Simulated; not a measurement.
Sb: frozen-core PAW against all-electron methods

```xyz
4
Lattice="4.5277 0.0000 0.0000 0.0000 4.4211 0.0000 -1.3205 0.0000 6.3643" Properties=species:S:1:pos:R:3 pbc="T T T"
Sb    2.5709    3.3158    2.0132
Sb   -0.0264    1.1053    1.5099
Sb    3.2336    3.3158    4.8545
Sb    0.6363    1.1053    4.3511
```

Atom numbers follow the list: Sb1, Sb2, Sb3, Sb4.

Structure from Materials Project entry mp-567409 (possibly hypothetical), not relaxed further.

No spin–orbit coupling, which matters for the heavy atoms here.

All numbers are computed: DFT, r2SCAN, PAW with the program's default frozen-core files, scalar-relativistic; DFT, r2SCAN, all-electron PAW with datasets made for the crystal, scalar-relativistic; DFT, r2SCAN, all-electron LAPW, scalar-relativistic.

For PAW: a Γ-centred 9×9×7 k mesh, Fermi–Dirac smearing of 0.08 eV, cutoff 500 eV, no spin polarisation; the PAW files were made with PBE, and the program remakes their frozen cores for this functional. The crystal-made all-electron datasets (AE datasets) take a cutoff of 240 eV at this cell. LAPW targets a basis error of 1 meV/atom. The runs share mesh, smearing and spin set-up. Plane-wave (PAW) pressures include the program's estimate of the Pulay term.

Stress and pressure are positive in compression.

Levels count from the Fermi level.

```json
{"quantity": "pressure (GPa)", "PAW": "-0.74", "AE datasets": "-0.73", "LAPW": "-0.73"}
{"quantity": "stress xx (GPa)", "PAW": "-0.70", "AE datasets": "-0.69", "LAPW": "-0.69"}
{"quantity": "stress yy (GPa)", "PAW": "-1.05", "AE datasets": "-1.04", "LAPW": "-1.04"}
{"quantity": "stress zz (GPa)", "PAW": "-0.46", "AE datasets": "-0.46", "LAPW": "-0.46"}
{"quantity": "stress xz (GPa)", "PAW": "-0.08", "AE datasets": "-0.08", "LAPW": "-0.08"}
{"quantity": "force on Sb1, x (eV/Å)", "PAW": "0.231", "AE datasets": "0.234", "LAPW": "0.234"}
{"quantity": "force on Sb2, z (eV/Å)", "PAW": "0.271", "AE datasets": "0.273", "LAPW": "0.273"}
{"quantity": "highest filled level at Z (eV)", "PAW": "-1.185", "AE datasets": "-1.186", "LAPW": "-1.186"}
{"quantity": "lowest empty level at Z (eV)", "PAW": "0.538", "AE datasets": "0.540", "LAPW": "0.540"}
{"quantity": "highest filled level at Γ (eV)", "PAW": "-0.187", "AE datasets": "-0.189", "LAPW": "-0.189"}
{"quantity": "lowest empty level at Γ (eV)", "PAW": "2.242", "AE datasets": "2.243", "LAPW": "2.243"}
```

Timing: 3 timed runs behind this (inputs of 4 atoms) needed 2.7 to 5.5 min of wall time each, on one thread of Arm Neoverse V1. Launch command: `dft run input.yaml --threads 1 --pin off --max-ram 4096MiB --backend cpu --events-out ev --progress --plain --runs-dir out`. The hosts were shared with other jobs. The program was a development build.
